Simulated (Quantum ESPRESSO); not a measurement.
The system is ScF3.

```
Sc F
1.0
     4.01245    0.00000    0.00000
     0.00000    4.01245    0.00000
     0.00000    0.00000    4.01245
Sc F
1 3
Direct
  0.00000 0.00000 0.00000
  0.00000 0.00000 0.50000
  0.00000 0.50000 0.00000
  0.50000 0.00000 0.00000
```

```yaml
Program: Quantum ESPRESSO 7.5
Task: phonons
Functional: RPBE
Potentials_or_basis: PseudoDojo 0.4.1 SR PBE standard
Cutoff: 1143 eV
Density_cutoff: 4572 eV
k_mesh: 4 × 4 × 4, shifted
Occupations: fermi-dirac, width 0.05 eV
Spin: no spin polarisation
Mixing_beta: 0.5
Most_SCF_iterations: 120
SCF_threshold: 8e-10 Ry
```

The cell and the atoms were relaxed first, to 17.20 Å³/atom (a = 4.098 Å, b = 4.098 Å, c = 4.098 Å, α = 90.00°, β = 90.00°, γ = 90.00°), and the response was taken there.

The first run showed a gap, so the response started from a second, tighter run with fixed occupations.

Question: Where do the zone-centre optical modes lie?

Answer: T2u at 139 cm⁻¹ (silent); T1u at 197 cm⁻¹ (IR); T1u at 388 cm⁻¹ (IR). Polar modes are given without the macroscopic field (transverse values).

Optical modes at Γ, degenerate ones joined, polar ones without the macroscopic field:
| cm⁻¹ | components | symmetry | active in | IR intensity, summed ((D/Å)²/amu) |
| --- | --- | --- | --- | --- |
| 139 | 3 | T2u | silent | 0.00 |
| 197 | 3 | T1u | IR | 18.14 |
| 388 | 3 | T1u | IR | 35.70 |

Zone-centre frequencies without and with the macroscopic field along z (cm⁻¹):
|  | optical modes in rising order |
| --- | --- |
| without | 139 139 139 197 197 197 388 388 388 |
| with the field | 139 139 139 197 197 259 388 388 614 |

Born effective charge tensors (e):
atom 1, Sc
```
4.00 0.00 0.00
0.00 4.00 0.00
0.00 0.00 4.00
```
atom 2, F
```
-0.65  0.00  0.00
 0.00 -0.65  0.00
 0.00  0.00 -2.67
```
atom 3, F
```
-0.65  0.00  0.00
 0.00 -2.67  0.00
 0.00  0.00 -0.65
```
atom 4, F
```
-2.67  0.00  0.00
 0.00 -0.65  0.00
 0.00  0.00 -0.65
```

Caveat: the potentials were made for another functional, which shifts forces and pressure.

The RPBE phonon run behind this needed 4.8 min of wall time on one thread of Arm Neoverse V2. The host was shared with other jobs, which can slow a run.
